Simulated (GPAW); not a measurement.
Input of a GPAW 26.7.0 run:

Contents of run.py:

```python
from ase import Atoms
from ase.dft.bandgap import bandgap
from ase.io import write
from ase.units import GPa
from gpaw import GPAW, PW

atoms = Atoms(['Se', 'Ge'],
              cell=[[0.0, 2.8084536552, 2.8084536552],
                    [2.8084536552, 0.0, 2.8084536552],
                    [2.8084536552, 2.8084536552, 0.0]],
              scaled_positions=[[0.5, 0.5, 0.5],
                                [0.0, 0.0, 0.0]],
              pbc=True)

calc = GPAW(mode=PW(500),
            xc='PBE',
            kpts={'size': (7, 7, 7), 'gamma': True},
            occupations={'name': 'fermi-dirac', 'width': 0.05},
            nbands=13,
            maxiter=120,
            txt='gpaw.txt')
atoms.calc = calc
energy = atoms.get_potential_energy()
forces = atoms.get_forces()
stress = atoms.get_stress()
calc.write('gs.gpw')
write('result.traj', atoms)
print(f'Energy: {energy:.6f} eV')
print('Forces (eV/A):')
print(forces.round(4))
print('Stress (GPa):', (stress / GPa).round(3))
print('Fermi level:', round(calc.get_fermi_level(), 4), 'eV')
print(f'Gap: {bandgap(calc)[0]:.4f} eV, direct: {bandgap(calc, direct=True)[0]:.4f} eV')
```

Potentials or basis: GPAW PAW data sets (gpaw-data 1.2.1), pw.

Run with:

```console
$ OMP_NUM_THREADS=1 python run.py
```

(1) Estimate the pressure.

Answers

(1) 1.1 GPa.

Caveat: the cutoff is short for stress and forces, so pressures can be off by a GPa or more; this odd mesh misses L, where the gap lies, so gap, dielectric constants and Born charges aren't listed.

Run time: a run of the PBE single point behind this (2 atoms in its input) took 7.1 s on one thread of Arm Neoverse V1. The host was shared, so the time is rough.
